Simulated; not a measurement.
The geometry is COD entry 1523422, unchecked; take it as a test cell.

Below is the log of a run of the program.

```
hamiltonian.pseudopotentials.datasets: crystal makes datasets for this crystal and solves the spheres of its atoms anew in each pass: cutoff 260.0 eV, the density's 1040.0 eV; for an error of 0.50 meV an atom under PBE, 2.0 meV for the cell; an energy difference from a run of another recipe may be off by several times the error for the cell, under r2SCAN by more, where some 0.1 meV an atom stays at smaller errors; Pd in spheres of 1.376 Å, 10 of its electrons in bands, 8 on its site; La in spheres of 1.376 Å, 11 of its electrons in bands; only band paths and densities of states list, in semicore columns, the levels of the semicore shells that are solved separately: 4s of Pd, 4p of Pd
band count auto-derived: 36 (N_el = 41.0; filled up to band 21; 25 by the electrons, moments and atoms)
Pd, La: output.efg is read without spin–orbit coupling, which moves field gradients at and beside such atoms by some per cent and up to a factor of two; PAW files take it under magnetization.noncollinear and magnetization.spin_orbit
Engine: dft
Pseudopotentials: kind: all_electron
Pseudopotential: La, paw, valence charge 11, recommended cutoff 260 eV (normal), Koelling and Harmon's equation, gaussian nucleus
Pseudopotential: Pd, paw, valence charge 18, recommended cutoff 260 eV (normal), Koelling and Harmon's equation, gaussian nucleus
Functional definition: PBEsol
  exchange = pbesol_x
  correlation = pbesol_c
Crystal: 4 atoms, lattice volume = 75.580 Å³
Basis set: ecut = 260 eV, 739 PW (Γ), exchange–correlation on 48×48×48 points (8 copies of the dense FFT grid, shifted against one another)
Bands: 36, of which v1, the nominal top of the filled ones, is band 21 counted from 1 (20 counted from 0)
Symmetry: 48 space group operations
Space group: Pm-3m (ITA 221), of the structure as read, at distance tolerance 4.2e-5 Å
k-points: 35 of 729
Non-local potential: La, projectors of the file, l = 0: 2, l = 1: 2, l = 2: 1, l = 3: 2
Non-local potential: Pd, projectors of the file, l = 0: 1, l = 1: 1, l = 2: 2
PAW form: soft (Blöchl's): semilocal exchange-correlation on the pseudo side does not see the compensation charge
PAW one-centre angular grid: La, 590 points (default); XC on its mesh's 1849 points in the sphere
PAW one-centre angular grid: Pd, 590 points (default); XC on its mesh's 1877 points in the sphere
Initial density: superposition of atomic densities (neutral atoms: chi_scale 0, normalization atom)
Initial wavefunctions: pseudopotential atomic-orbital guess
Functional: x = pbesol(κ = 0.804, μ = 0.12345679012345678), c = pbesol(β = 0.046)
iter 1 solved again at ethr=3.18e-2 eV; its pass at ethr=1.00e-1 eV (dr2=1.31e1 eV) is discarded
SCF iter   1: F=—  HF=-642745.622792 eV  |F-HF|=—  |Δ(HF+E_count)|=         —  Δρ=1.14e-1  dr2=1.33e1  ethr=3.18e-2  ⟨swp⟩=2.0  Hψ=7179  notcnv=0
preconditioner: auto → Kerker (q_TF=auto, 2.464 Å⁻¹)  [metal: Δε(μ)=0.013 eV  Ē_g=7.894 eV  σ=0.030 eV  W_gap=0.11  n_scr=18 (ndim 8)  ℏωp=26.7 eV  f_vac=0.000  D(μ)=3.56/eV (n_scr^D=26)]
iter 2 solved again at ethr=3.11e-4 eV; its pass at ethr=3.18e-2 eV (dr2=1.28e-1 eV) is discarded
SCF iter   2: F=—  HF=-642743.952958 eV  |F-HF|=—  |Δ(HF+E_count)|=    1.67e0  Δρ=1.45e-2  dr2=1.45e-1  ethr=3.11e-4  ⟨swp⟩=4.0  Hψ=5976  notcnv=0
SCF iter   3: F=—  HF=-642743.886759 eV  |F-HF|=—  |Δ(HF+E_count)|=   6.62e-2  Δρ=7.34e-3  dr2=4.11e-2  ethr=3.11e-4  ⟨swp⟩=3.1  Hψ=2753  notcnv=0  defer=1
SCF iter   4: F=—  HF=-642743.938096 eV  |F-HF|=—  |Δ(HF+E_count)|=   5.13e-2  Δρ=8.43e-3  dr2=6.50e-2  ethr=1.00e-4  ⟨swp⟩=3.1  Hψ=4094  notcnv=0
SCF iter   5: F=—  HF=-642743.937701 eV  |F-HF|=—  |Δ(HF+E_count)|=   3.96e-4  Δρ=2.88e-3  dr2=7.93e-3  ethr=1.00e-4  ⟨swp⟩=3.1  Hψ=2696  notcnv=0
SCF iter   6: F=—  HF=-642743.939337 eV  |F-HF|=—  |Δ(HF+E_count)|=   1.64e-3  Δρ=2.79e-4  dr2=7.24e-5  ethr=1.94e-5  ⟨swp⟩=2.5  Hψ=2276  notcnv=0  defer=1
SCF iter   7: F=—  HF=-642743.939381 eV  |F-HF|=—  |Δ(HF+E_count)|=   4.35e-5  Δρ=2.84e-4  dr2=6.71e-5  ethr=1.77e-7  ⟨swp⟩=3.4  Hψ=3336  notcnv=0
SCF iter   8: F=—  HF=-642743.939377 eV  |F-HF|=—  |Δ(HF+E_count)|=   3.70e-6  Δρ=6.57e-5  dr2=4.71e-6  ethr=1.64e-7  ⟨swp⟩=2.0  Hψ=1984  notcnv=0  defer=1
SCF iter   9: F=—  HF=-642743.939377 eV  |F-HF|=—  |Δ(HF+E_count)|=   6.93e-7  Δρ=1.47e-5  dr2=1.58e-7  ethr=1.15e-8  ⟨swp⟩=2.9  Hψ=2031  notcnv=0  defer=1
SCF iter  10: F=-642743.939377 eV  HF=-642743.939377 eV  |F-HF|=8.96e-9  |Δ(HF+E_count)|=   1.25e-8  Δρ=3.67e-6  dr2=1.51e-8  ethr=3.85e-10  ⟨swp⟩=3.1  Hψ=2480  notcnv=0
SCF 1 converged in 10 iterations: F = -642743.939372 eV  dr2 = 1.51e-8
  Residual-converged pass: ⟨swp⟩=4.4  Hψ=2699  notcnv=0  max |occ|·‖R‖ = 6.6e-6 eV (tolerance 6.7e-6 eV)  dr2=1.51e-8  dr2_onsite=7.27e-9  max |Δocc| = 1.5e-10
  greatest PAW one-centre occupation: 0.971 electrons in one spin orbital (limit 2), on the La atom at site 0 (counted from 0), in its partial waves of l = 0
NSCF: frozen V_eff on 57 k-points
SCF converged after 10 iterations
Free energy (F): -642743.939372 eV
Harris-Foulkes:  -642743.939372 eV  (|F-HF|=8.96e-9)
Internal energy: -642743.932684 eV  (E = F + TS)
E sigma→0 (E₀):  -642743.936028 eV
Entropy (-TS):   -0.006688 eV (-1.672 meV/atom)
Past the cutoff: the bands carry plane waves up to 1.75 times it, of which those up to 1.5 times it add -0.000315 eV an atom, each by itself; the spheres take 0.000363 eV an atom off the energy for waves past 1.75 times it
By the cutoff:   a pressure is off by up to 0.008 GPa (1.2 times the spheres' own share and the shells' term, over an atom's volume, and 0.004 GPa: a bound that held against runs at twice the plane waves)
Past the cutoffs: a stress includes 0.0020 GPa for waves and charges beyond them, in addition to the slope of what the spheres take
In the spheres:  the bands' charges fall short by 3.5e-6 e at most (sound up to 1e-3), those of shells solved beside the bands by 4.3e-7 e (sound up to 5e-4)
Fermi energy:    19.040200 eV
--- Per-component energies (eV) ---
  The terms above E_closure are by the made datasets' own strengths, without shells solved beside the bands.
--- Forces (eV/Å), atoms counted from 1 ---
  atom   1  La    -0.00000000     0.00000000     0.00000000
  atom   2  Pd     0.00000000     0.00000000     0.00000000
  atom   3  Pd    -0.00000000    -0.00000000     0.00000000
  atom   4  Pd    -0.00000000     0.00000000     0.00000000
  max |Σ_I F_I| component: 1.08e-29 eV/Å
--- Stress (GPa, compression-positive) ---
       -6.274460       0.000000       0.000000
        0.000000      -6.274460       0.000000
       -0.000000       0.000000      -6.274460
  P = ⅓ Tr σ = -6.2745 GPa (-62.745 kbar)
  It holds what live shells' own plane waves past their cutoff add
--- PAW observables at the nuclei: V_zz in 10²¹ V/m², potentials from the cell's mean, atoms counted from 1 ---
  atom   1  La V_zz =    +0.000000   η = 0.0000   by run symmetry: forbidden
            electrostatic potential = -9880.561402 V   contact ρ = 2243615.240838 e/Å³
  atom   2  Pd V_zz =   -10.423173   η = 0.0000   by run symmetry: allowed
            electrostatic potential = -7251.542375 V   contact ρ = 864349.639353 e/Å³
  atom   3  Pd V_zz =   -10.423173   η = 0.0000   by run symmetry: allowed
            electrostatic potential = -7251.542375 V   contact ρ = 864349.639351 e/Å³
  atom   4  Pd V_zz =   -10.423173   η = 0.0000   by run symmetry: allowed
            electrostatic potential = -7251.542375 V   contact ρ = 864349.639356 e/Å³
--- Band table (eV; the first three rows and the last of 35) ---
  k-point 0: bands = ["-12.4815", "3.7544", "3.7544", "3.7544", "13.6254", "14.4352", "14.4352", "14.9859", "14.9859", "14.9859", "15.2011", "16.7748", "16.7748", "16.7748", "17.9184", "17.9184", "18.3176", "18.7447", "18.7447", "18.7447", "21.7177", "21.7177", "21.7177", "22.0515", "22.0515", "22.0515", "22.3046", "22.3749", "22.3749", "23.9184", "23.9184", "23.9184"]
  k-point 1: bands = ["-12.4780", "3.6953", "3.7488", "3.7488", "13.7832", "14.5255", "14.5531", "15.0293", "15.0737", "15.0737", "15.2766", "16.7143", "16.8213", "16.8213", "17.8601", "17.9162", "18.2470", "18.5505", "18.5505", "18.7449", "21.2016", "21.7532", "21.7532", "22.0283", "22.0623", "22.0623", "22.3235", "22.3309", "22.4076", "23.6377", "23.6377", "24.0301"]
  k-point 2: bands = ["-12.4690", "3.5508", "3.7347", "3.7347", "14.2064", "14.7812", "14.8655", "15.1548", "15.3284", "15.3284", "15.4928", "16.5458", "16.9481", "16.9481", "17.7063", "17.8720", "18.0743", "18.0745", "18.0745", "18.7454", "20.1386", "21.6960", "21.6960", "21.9424", "22.1353", "22.1353", "22.2418", "22.3716", "22.4275", "23.0990", "23.0990", "24.1481"]
  k-point 34: bands = ["-12.4301", "3.5008", "3.5134", "3.5134", "14.7049", "14.7260", "14.7260", "15.5460", "16.3241", "16.3241", "16.3952", "16.8881", "16.9472", "16.9472", "17.0200", "17.0200", "18.3375", "18.3375", "18.4599", "18.9992", "21.2536", "21.2536", "21.4144", "21.6900", "21.6900", "21.8050", "22.3221", "22.3372", "22.3372", "22.7101", "22.7836", "22.7836"]
```

The cell and starting positions:

```
CELL_PARAMETERS angstrom
4.22800 0.00000 0.00000
0.00000 4.22800 0.00000
0.00000 0.00000 4.22800
ATOMIC_POSITIONS crystal
La 0.00000 0.00000 0.00000
Pd 0.00000 0.50000 0.50000
Pd 0.50000 0.00000 0.50000
Pd 0.50000 0.50000 0.00000
```

Parts of the input that the log doesn't repeat:

```yaml
  band_path:
    path:
      - [0.0, 0.0, 0.0]
      - [0.0, 0.5, 0.0]
      - [0.5, 0.5, 0.0]
      - [0.0, 0.0, 0.0]
      - [0.5, 0.5, 0.5]
      - [0.0, 0.5, 0.0]
      - [0.5, 0.5, 0.5]
      - [0.5, 0.5, 0.0]
    npoints: 8
output:
  forces: true
  stress: true
  eigenvalues: true
  efg: { contact_densities: true }
```

(1) Write the input that produced this log.

Answers

(1) 
```yaml
crystal:
  lattice:
    - [4.228, 0.0, 0.0]
    - [0.0, 4.228, 0.0]
    - [0.0, 0.0, 4.228]
  atoms:
    - { symbol: La, position: [0.0, 0.0, 0.0] }
    - { symbol: Pd, position: [0.0, 0.5, 0.5] }
    - { symbol: Pd, position: [0.5, 0.0, 0.5] }
    - { symbol: Pd, position: [0.5, 0.5, 0.0] }
kpoints:
  mp_grid: { grid: [9, 9, 9] }
  band_path:
    path:
      - [0.0, 0.0, 0.0]
      - [0.0, 0.5, 0.0]
      - [0.5, 0.5, 0.0]
      - [0.0, 0.0, 0.0]
      - [0.5, 0.5, 0.5]
      - [0.0, 0.5, 0.0]
      - [0.5, 0.5, 0.5]
      - [0.5, 0.5, 0.0]
    npoints: 8
scf:
  occupations: { method: fermi_dirac, width: 0.03 }
hamiltonian:
  xc: pbesol
  pseudopotentials: { kind: all_electron, datasets: crystal }
output:
  forces: true
  stress: true
  eigenvalues: true
  efg: { contact_densities: true }
```
This is the input that was run; digits and keys that the log doesn't show could differ in an equivalent one.

The run behind this (4 atoms in its input) took 24 s of wall time on one thread of Intel Xeon 6975P-C (Granite Rapids), with a peak memory of 0.68 GiB. Launch command: `dft run input.yaml --threads 1 --pin off --max-ram 4096MiB --backend cpu --events-out ev --progress --plain --runs-dir out`. The host was shared with other jobs. The program was a development build.
